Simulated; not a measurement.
# ThGeO₄: what a change does to the field gradients

Base: a refined structure from the COD whose atoms were relaxed with PBE, the cell held.

```yaml
crystal:
  lattice:
    - [-3.61500, 3.61500, 3.26950]
    - [3.61500, -3.61500, 3.26950]
    - [3.61500, 3.61500, -3.26950]
  atoms:
    - { symbol: Th, position: [0.00000, 0.00000, 0.00000] }
    - { symbol: Th, position: [0.75000, 0.25000, 0.50000] }
    - { symbol: Ge, position: [0.50000, 0.50000, 0.00000] }
    - { symbol: Ge, position: [0.25000, 0.75000, 0.50000] }
    - { symbol: O, position: [0.50514, 0.32168, 0.18346] }
    - { symbol: O, position: [0.07168, 0.38821, 0.31654] }
    - { symbol: O, position: [0.13821, 0.32168, 0.81654] }
    - { symbol: O, position: [0.07168, 0.75514, 0.68346] }
    - { symbol: O, position: [0.24486, 0.92832, 0.31654] }
    - { symbol: O, position: [0.67832, 0.49486, 0.81654] }
    - { symbol: O, position: [0.61179, 0.92832, 0.68346] }
    - { symbol: O, position: [0.67832, 0.86179, 0.18346] }
```

Sites (sets of like atoms) are named by element and the number of their first atom in this list.

All values are calculated (DFT, PBE, plane waves and PAW, scalar-relativistic, 420 eV cutoff, Γ-centred 5×5×5 k-points, Fermi–Dirac smearing 0.02 eV), not measured.

Task: Variant: atom 4 (Ge) moved by 0.10 Å along (0.000, 0.000, 0.100) Å. What happens to the gradients (10²¹ V/m²)?

Result: 

```
site   atoms  V_zz base  η base  V_zz variant  η variant
 Th1       1       2.93    0.00          3.01       0.83
 Th2       2       2.93    0.00          3.33       0.09
 Ge3       3      -5.41    0.00         -5.41       0.01
 Ge4       4      -5.41    0.00          8.89       0.09
  O5    5, 7       8.84    0.11          8.91       0.10
  O6    6, 8       8.84    0.11          9.18       0.12
  O9   9, 11       8.84    0.11          8.38       0.10
 O10  10, 12       8.84    0.11          8.76       0.13
```

The largest change of V_zz along a kept axis is on O9, from 8.84 to 8.38. The whole tensor moves most on Ge4, by 6.74 along its most changed direction. In per cent, |V_zz| changes by +3 to +14 on Th, 0 on Ge, -5 to +4 on O (all sites that start above 0.5, bar those whose gradient vanishes or changes sign or whose main axis turns by over 40°). Where |V_zz| stays above 0.1 and the axes keep their order, η moves most on Th1, from 0.00 to 0.83. On Ge4 the largest principal value lies along another axis in the second run, so the two V_zz can't be compared directly. The number of symmetry-distinct sites goes from 3 to 8.

Spin–orbit coupling is left out, which shifts gradients on Th by tens of per cent.
For the base: At this cell the PBE pressure is 5 GPa, so with PBE the cell would grow if it were relaxed.
For the variant: At this cell the PBE pressure is 5 GPa (principal stresses up to 8 GPa in size), so with PBE the cell would grow if it were relaxed. The atoms aren't relaxed after the move (largest force 4.3 eV/Å).

Of two timed runs behind this (inputs of 12 atoms), the shorter needed 44 s of wall time and the longer 48 s, on one thread of Arm Neoverse V1. Launch command: `dft run input.yaml --threads 1 --pin off --max-ram 3072MiB --backend cpu --events-out ev --progress --plain --runs-dir out`. The hosts were shared with other jobs. The program was a development build.
